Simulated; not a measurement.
MnIr: stable or not

It was relaxed at this level from a cell as deposited in COD.

Level of theory: DFT PBE, scalar-relativistic, plane waves, PAW. Settings of the last relaxation (2-atom cell): 420 eV, 20×20×16 k points, Gaussian smearing of 0.10 eV, collinear spin.

```
Mn Ir
1.0
     2.78221    0.00000    0.00000
     0.00000    2.78221    0.00000
     0.00000    0.00000    3.52468
Mn Ir
1 1
Direct
  0.50000 0.50000 0.50000
  0.00000 0.00000 0.00000
```

Formation energies are uncorrected and refer to the elements' standard structures at the same level.

Problem. These tests were run: energy against the elements; random kick, then relaxation without symmetry; phonons at Γ. What do they show?

Solution.

| test | result |
| --- | --- |
| energy against the elements | −0.11 eV/atom |
| random kick, then relaxation without symmetry | returns |
| phonons at Γ | lowest optical mode 182 cm⁻¹ |

It fails none of these tests. Competing phases weren't compared here. Phonons away from Γ weren't computed.

These runs have no spin–orbit coupling, which can matter for Ir. Another magnetic order may lie lower. The kick test ran on a coarse mesh. The run for the phonons used a 20×20×16 k mesh and Gaussian smearing of 0.20 eV. The cell carries site moments Mn 2.9 μB.

Wall time of the runs, where recorded: PBE single point (2 atoms), 2.1 s; PBE cell relaxation (2 atoms), 3.4 min; PBE phonon run, 9 min. They ran on one thread of Intel Xeon 6975P-C (Granite Rapids). Each time covers all that its run computed. The hosts were shared with other jobs. The program was a development build.
